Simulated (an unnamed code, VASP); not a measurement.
HgSe: VASP beside the unnamed code

```
CELL_PARAMETERS angstrom
0.00000 3.03900 3.03900
3.03900 0.00000 3.03900
3.03900 3.03900 0.00000
ATOMIC_POSITIONS crystal
Hg 0.00000 0.00000 0.00000
Se 0.75000 0.75000 0.75000
```

Alike in both runs: task band structure; functional HSE03; k mesh 4 × 4 × 4; occupations fermi-dirac, width 0.05 eV; no spin polarisation.

|  | VASP | unnamed code |
| --- | --- | --- |
| version | VASP 6.6.1 | unnamed code |
| potentials or method | VASP PAW PBE potentials, release 64 (Hg, Se) | unnamed-code PAW |
| plane-wave cutoff (eV) | 520 | 420 |
| valence electrons in the cell | 18 | 36 |

```tsv
	VASP	unnamed code	unnamed code less VASP
gap on the k mesh at the Fermi level (eV)	none	none	-
pressure (GPa)	3.6	3.4	-0.23
```

A gap of «none» marks a metal or a gap that the smearing closes. The two sets of potentials don't hold the same shells in valence.

Caveats: the k mesh is coarse (spacing up to 0.45 Å⁻¹), so the values aren't converged, least of all with exact exchange; spin-orbit coupling is left out, which moves the levels of the heavy elements; the PAW data sets were made with another functional, which shifts forces and pressure a little (VASP); the PAW data sets come from PBE, with cores solved anew for the run's functional, which leaves a small shift of forces and pressure (unnamed code); the thresholds are loose for stress (unnamed code).

How long it took:

- unnamed code: 249 s of wall time on 2 threads of an Intel Xeon at 2.5 GHz (Skylake/Cascade Lake), started by `dft run input.yaml --threads 2 --pin off --max-ram 5632MiB --backend cpu --events-out ev --progress --plain --runs-dir out`.

Each run was timed once on a shared host, so it is rough. A time includes anything else that the run computed. The unnamed code was a development build.
